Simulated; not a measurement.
**InGa₃N₄ (P3m1) under several functionals**

Plane-wave DFT with scalar-relativistic PAW potentials. The same structure was relaxed (cell and atoms, symmetry kept) in separate runs at each level. Whether it is the stable form of this composition wasn't checked. No spin polarisation.

```csv
level,cutoff (eV),k mesh,V (Å³/atom),a (Å),c (Å),gap (eV),B0 (GPa)
PBEsol,420,12×12×4,12.356,3.264,10.713,0.68,–
r2SCAN,500,12×12×4,12.384,3.267,10.719,1.07,–
PBE,420,12×12×4,12.796,3.304,10.831,0.59,153
```

Q: Where does LDA (420 eV, k mesh 12×12×4) fall?

A: V (Å³/atom) 12.008, a (Å) 3.232, c (Å) 10.622, gap (eV) 0.85. Its volume is the smallest of the set. The usual order of volumes, LDA < PBEsol < PBE, holds here (12.008, 12.356, 12.796 Å³/atom). As a rule LDA overbinds; PBEsol, built on the gradient expansion of slowly varying densities, lies between LDA and PBE; PBE's stronger gradient term for exchange weakens bonds. r2SCAN lies 3.2 % under PBE in volume. Each gap belongs to its own cell, so it mixes the functional's effect with that of the volume; gaps are the least found on the k mesh or on a band path.

Time and hardware: 11 of the runs behind this (inputs of 8 atoms) took 51 s to 2.7 min of wall time each (median 64 s), on 2 to 4 threads of various AMD EPYC, Arm Neoverse and Intel Xeon processors. The hosts were shared with other jobs. The program was a development build.
